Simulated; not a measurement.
TaRu:

```
Ta Ru
1.0
     3.05300    0.00000    0.00000
     0.00000    3.05300    0.00000
     0.00000    0.00000    3.38900
Ta Ru
1 1
Direct
  0.50000 0.50000 0.50000
  0.00000 0.00000 0.00000
```

Program: an electronic-structure code. Alike in all runs: task band structure; no spin polarisation; cell as given; k mesh 9 × 9 × 8; smearing fermi-dirac 0.05 eV; basis error allowed 0.001 eV/atom.

Order these runs on this cell by their pressure, lowest first.
A. level LDA; potentials or basis all-electron LAPW, scalar-relativistic; cutoff (eV) 274
B. level PBEsol; potentials or basis all-electron LAPW, scalar-relativistic; cutoff (eV) 274
C. level r2SCAN; potentials or basis all-electron LAPW, scalar-relativistic; cutoff (eV) 275
D. level PBEsol; potentials or basis all-electron LAPW, non-relativistic; cutoff (eV) 272

A (-10.4 GPa), B (-5.0 GPa), C (-1.1 GPa), D (4.8 GPa).

Caveats: relativity is left out, which matters for the heavier elements (some runs).

Not every run made on this cell is shown here.

Wall time of the runs with 2 atoms in the input: LDA band structure, 49 s; PBEsol band structure (2 runs), 48 to 55 s each; r2SCAN band structure, 54 s. They ran on one thread of Arm Neoverse V1. Each time covers all that its run computed. The hosts were shared, and the program was a development build.
